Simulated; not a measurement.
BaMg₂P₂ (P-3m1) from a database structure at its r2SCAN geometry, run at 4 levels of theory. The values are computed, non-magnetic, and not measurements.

The LDA input:
```yaml
crystal:
  lattice:
    - [4.3677966571, 0.0, 0.0]
    - [-2.1838983285, 3.7826228636, 0.0]
    - [0.0, 0.0, 7.6062985426]
  atoms:
    - { symbol: Ba, position: [0.0, 0.0, 0.0] }
    - { symbol: Mg, position: [0.6666666667, 0.3333333333, 0.3776086703] }
    - { symbol: Mg, position: [0.3333333333, 0.6666666667, 0.6223913297] }
    - { symbol: P, position: [0.6666666667, 0.3333333333, 0.7225614356] }
    - { symbol: P, position: [0.3333333333, 0.6666666667, 0.2774385644] }
kpoints:
  mp_grid: { grid: [12, 12, 4] }
  band_path:
    path:
      - [0.0, 0.0, 0.0]
      - [0.5, 0.0, 0.0]
      - [0.3333333333, 0.3333333333, 0.0]
      - [0.0, 0.0, 0.5]
      - [0.5, 0.0, 0.5]
      - [0.3333333333, 0.3333333333, 0.5]
      - [0.0, 0.5, 0.0]
      - [0.5, 0.0, 0.45]
    npoints: 1
hamiltonian:
  xc: lda
scf:
  occupations: { method: fixed }
  n_extra_bands: 5
output:
  forces: true
  stress: true
  eigenvalues: true
  write_density: true
  write_potential: true
  elf: true
  volumetric_format: npy
```

Main results, then, where recorded, the levels near the gap in eV from the Fermi energy (columns number the bands from 0), one row a point of the path (Γ, M, K, A, L, H, M, L–M (0.10)):
```
Crystal: 5 atoms, lattice volume = 125.669 Å³
Symmetry: 12 space group operations
Space group: P-3m1 (ITA 164)
```
```
Basis set: ecut = 420 eV, 2467 PW (Γ)
k-points: 69 of 576
SCF converged after 7 iterations
Free energy (F): -11039.583749 eV
Fermi energy:    6.013431 eV
--- Forces (eV/Å), atoms counted from 1 ---
  atom   1  Ba      0.00000      0.00000      0.00000
  atom   2  Mg      0.00000      0.00000    -0.04090
  atom   3  Mg      0.00000      0.00000      0.04090
  atom   4  P       0.00000      0.00000      0.10910
  atom   5  P       0.00000      0.00000    -0.10910
--- Stress (GPa, compression-positive) ---
       -2.615431       0.000000       0.000000
        0.000000      -2.615431       0.000000
        0.000000       0.000000      -3.012225
  P = ⅓ Tr σ = -2.7477 GPa (-27.477 kbar)
```
```tsv
band_15	band_16	band_17	band_18	band_19	band_20	band_21	band_22
-0.802	-0.802	-0.056	0.000	0.000	1.749	2.511	2.602
-2.661	-1.389	-1.147	-1.118	-0.876	1.058	3.525	3.752
-3.039	-2.657	-1.000	-0.976	-0.976	3.357	3.357	3.407
-1.608	-0.489	-0.489	-0.440	-0.440	2.118	3.027	3.164
-3.068	-1.723	-1.470	-0.393	-0.367	1.298	2.309	3.428
-2.834	-2.163	-1.749	-1.207	-1.207	2.668	2.668	4.137
-2.661	-1.389	-1.147	-1.118	-0.876	1.058	3.525	3.752
-3.067	-1.709	-1.465	-0.417	-0.376	1.290	2.340	3.440
```

The LDA gap is indirect, 1.06 eV (Γ to M), below the direct gap of 1.66 eV at L.

PBE+SOC. Against the first input these blocks differ (the band path and keys that only write files left aside):
```yaml
hamiltonian:
  xc: pbe
scf:
  occupations: { method: fermi_dirac, width: 0.02 }
  n_extra_bands: 10
magnetization:
  noncollinear: true
  spin_orbit: true
```

```
Basis set: ecut = 420 eV, 2467 PW (Γ)
k-points: 69 of 576
SCF converged after 8 iterations
Free energy (F): -11318.197075 eV
Fermi energy:    6.809223 eV
--- Forces (eV/Å), atoms counted from 1 ---
  atom   1  Ba      0.00000      0.00000      0.00000
  atom   2  Mg      0.00000      0.00000    -0.03707
  atom   3  Mg      0.00000      0.00000      0.03707
  atom   4  P       0.00000      0.00000      0.11117
  atom   5  P       0.00000      0.00000    -0.11117
--- Stress (GPa, compression-positive) ---
        0.386865       0.000000       0.000000
        0.000000       0.386865       0.000000
        0.000000       0.000000       0.274148
  P = ⅓ Tr σ = 0.3493 GPa (3.493 kbar)
```
```tsv
band_30	band_31	band_32	band_33	band_34	band_35	band_36	band_37	band_38	band_39	band_40	band_41	band_42	band_43	band_44	band_45
-1.390	-1.390	-1.365	-1.365	-0.673	-0.673	-0.586	-0.586	-0.568	-0.568	1.337	1.337	2.066	2.066	2.161	2.161
-3.210	-3.210	-1.940	-1.940	-1.740	-1.740	-1.678	-1.678	-1.450	-1.450	0.582	0.582	3.051	3.051	3.271	3.271
-3.580	-3.580	-3.198	-3.198	-1.645	-1.645	-1.526	-1.526	-1.501	-1.501	2.862	2.862	2.868	2.868	2.925	2.925
-2.128	-2.128	-1.077	-1.077	-1.054	-1.054	-1.044	-1.044	-1.004	-1.004	1.681	1.681	2.570	2.570	2.671	2.671
-3.614	-3.614	-2.290	-2.290	-2.039	-2.039	-1.013	-1.013	-0.918	-0.918	0.832	0.832	1.824	1.824	3.008	3.008
-3.353	-3.353	-2.718	-2.718	-2.296	-2.296	-1.782	-1.782	-1.777	-1.777	2.169	2.169	2.211	2.211	3.622	3.622
-3.210	-3.210	-1.940	-1.940	-1.740	-1.740	-1.678	-1.678	-1.450	-1.450	0.582	0.582	3.051	3.051	3.271	3.271
-3.613	-3.613	-2.275	-2.275	-2.035	-2.035	-1.030	-1.030	-0.932	-0.932	0.823	0.823	1.855	1.855	3.019	3.019
```

PBE+SOC gives an indirect gap of 1.15 eV, from Γ to M; the least direct gap is 1.75 eV at L. With the atoms held, the mean pressure is +0.35 GPa (compression positive).

DDH-PBE0. Against the first input these blocks differ (the band path and keys that only write files left aside):
```yaml
crystal:
  # lattice and atoms as above
  host: atoms
kpoints:
  mp_grid: { grid: [6, 6, 2] }
hamiltonian:
  xc:
    exchange: pbe
    correlation: pbe
    exx: { coeff: inverse_dielectric }
```

```
ε∞ on k-mesh 6×6×4 of a primitive cell: xx 8.1671, yy 8.1671, zz 8.4399; 3/Tr ε∞, of that cell with its empty space = 0.12109377572999555
Basis set: ecut = 420 eV, 2467 PW (Γ)
k-points: 14 of 72
hybrid outer 1: dexx = +1.784e-3 eV, tail = 3.63e-6 eV
hybrid outer 2: dexx = +2.164e-8 eV, tail = 7.32e-9 eV, Δε = 5.26e-4 eV, ΔF = 4.93e-4 eV/Å
hybrid SCF converged: 2 outer / 11 inner (+4 warm-up)
Free energy (F): -11316.402721 eV
Fermi energy:    5.860535 eV
--- Forces (eV/Å), atoms counted from 1 ---
  atom   1  Ba      0.00000      0.00000      0.00000
  atom   2  Mg      0.00000      0.00000    -0.02045
  atom   3  Mg      0.00000      0.00000      0.02045
  atom   4  P       0.00000      0.00000      0.07344
  atom   5  P       0.00000      0.00000    -0.07344
--- Stress (GPa, compression-positive) ---
        0.082462       0.000000       0.000000
        0.000000       0.082462       0.000000
        0.000000       0.000000      -0.109699
  P = ⅓ Tr σ = 0.0184 GPa (0.184 kbar)
```
```tsv
band_15	band_16	band_17	band_18	band_19	band_20	band_21	band_22
-0.841	-0.841	-0.064	0.000	0.000	2.583	3.334	3.437
-2.783	-1.429	-1.236	-1.178	-0.917	1.774	4.357	4.569
-3.182	-2.777	-1.071	-1.034	-1.034	4.176	4.176	4.184
-1.616	-0.503	-0.503	-0.463	-0.463	2.945	3.842	3.981
-3.225	-1.816	-1.547	-0.428	-0.395	2.048	3.043	4.320
-2.968	-2.273	-1.820	-1.270	-1.270	3.456	3.456	4.908
-2.783	-1.429	-1.236	-1.178	-0.917	1.774	4.357	4.569
-3.223	-1.801	-1.541	-0.450	-0.404	2.036	3.077	4.330
```

The DDH-PBE0 gap is indirect, 1.77 eV (Γ to M), below the direct gap of 2.44 eV at L–M (0.10 of the way from L). The mean stress, 0.0 GPa, is small, and the program warns that its thresholds are loose for a hybrid's stress.

PBE0. Against the first input these blocks differ (the band path and keys that only write files left aside):
```yaml
kpoints:
  mp_grid: { grid: [6, 6, 2] }
hamiltonian:
  xc: pbe0
```

```
Basis set: ecut = 420 eV, 2467 PW (Γ)
k-points: 14 of 72
hybrid outer 1: dexx = +1.453e-2 eV, tail = 6.53e-5 eV
hybrid outer 2: dexx = +1.280e-6 eV, tail = 3.37e-8 eV, Δε = 3.63e-3 eV, ΔF = 7.49e-3 eV/Å
hybrid outer 3: dexx = +3.750e-10 eV, tail = 2.70e-10 eV, Δε = 3.58e-5 eV, ΔF = 4.10e-5 eV/Å
hybrid SCF converged: 3 outer / 15 inner (+4 warm-up)
Free energy (F): -11319.709815 eV
Fermi energy:    5.456898 eV
--- Forces (eV/Å), atoms counted from 1 ---
  atom   1  Ba      0.00000      0.00000      0.00000
  atom   2  Mg      0.00000      0.00000    -0.00925
  atom   3  Mg      0.00000      0.00000      0.00925
  atom   4  P       0.00000      0.00000      0.03966
  atom   5  P       0.00000      0.00000    -0.03966
--- Stress (GPa, compression-positive) ---
       -0.278437       0.000000       0.000000
        0.000000      -0.278437       0.000000
        0.000000       0.000000      -0.477713
  P = ⅓ Tr σ = -0.3449 GPa (-3.449 kbar)
```
```tsv
band_15	band_16	band_17	band_18	band_19	band_20	band_21	band_22
-0.892	-0.892	-0.075	0.000	0.000	3.314	4.080	4.193
-2.945	-1.504	-1.337	-1.254	-0.970	2.443	5.143	5.334
-3.367	-2.942	-1.155	-1.109	-1.109	4.913	4.963	4.963
-1.688	-0.527	-0.527	-0.492	-0.492	3.692	4.590	4.762
-3.423	-1.930	-1.642	-0.468	-0.428	2.744	3.733	5.114
-3.144	-2.413	-1.931	-1.349	-1.349	4.199	4.199	5.662
-2.945	-1.504	-1.337	-1.254	-0.970	2.443	5.143	5.334
-3.422	-1.914	-1.637	-0.491	-0.438	2.730	3.769	5.123
```

With PBE0 the valence top lies at Γ and the conduction bottom at M, 2.44 eV higher; the smallest vertical gap, at L–M (0.10 of the way from L), is 3.17 eV. The mean stress, -0.3 GPa, is small, and the program warns that its thresholds are loose for a hybrid's stress.

The hybrids run on coarser meshes, which limits their stresses and small splittings of levels.

Totals of different functionals, or with and without spin-orbit coupling, can't be compared.

Only the levels marked +SOC include spin-orbit coupling.

Cost: 8 timed runs behind this (inputs of 5 atoms) took 4 s to 2.1 min of wall time each (median 17 s), on 4 threads of Arm Neoverse V2. Of these: LDA single point, 4 s; PBE band structure, 4.9 s; PBE relaxation, 6 s; r2SCAN relaxation, 9.6 s; PBE0 single point, 58 s. Launch command: `dft run input.yaml --threads 4 --pin off --max-ram 5529MiB --backend cpu --events-out ev --progress --plain --runs-dir out`. This isn't a like-for-like benchmark. The machines were shared with other jobs. The program was a development build.
